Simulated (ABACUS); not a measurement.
**Ac in ABACUS: convergence with radial spacing of the orbitals**

The system is Ac.

```
Ac
1.0
     0.00000    2.65550    2.65550
     2.65550    0.00000    2.65550
     2.65550    2.65550    0.00000
Ac
1
Direct
  0.00000 0.00000 0.00000
```

| Property | Result |
| --- | --- |
| Program | ABACUS 3.10.1 |
| Task | convergence study |
| Functional | PBEsol |
| Potentials or basis | PseudoDojo NC SR 0.4.1 PBE standard, unnamed-code NC actinides |
| Cutoff | 1361 eV |
| Density cutoff | 5442 eV |
| Basis | DZP LCAO (the cutoffs set its grid) |
| k mesh | 8 × 8 × 8 |
| Occupations | marzari-vanderbilt, width 0.1 eV |
| Spin | no spin polarisation |

These are the settings of the first run; the series varies radial spacing of the orbitals, with any setting tied to it.

Hardware: 4 MPI ranks on Intel(R) Xeon(R) Platinum 8259CL CPU @ 2.50GHz (Skylake/Cascade Lake), with other jobs on the host.

| radial spacing of the orbitals | energy less the tightest run, at zero smearing (meV/atom) | SCF cycles | CPU time (s) |
| --- | --- | --- | --- |
| 0.08 bohr | 0.00 | 7 | 34 |
| 0.04 bohr | 0.00 | 7 | 31 |
| 0.02 bohr | 0.00 | 7 | 31 |
| 0.01 bohr | 0.00 | 7 | 31 |
| 0.005 bohr | 0.00 | 7 | 34 |

Against the tightest run, the energy stays within 1 meV/atom from 0.08 bohr on. The tightest run that finished is the yardstick and may itself not be fully converged.

Caveat, for the tightest run too: the atomic orbitals were generated for these runs and aren't a published set.
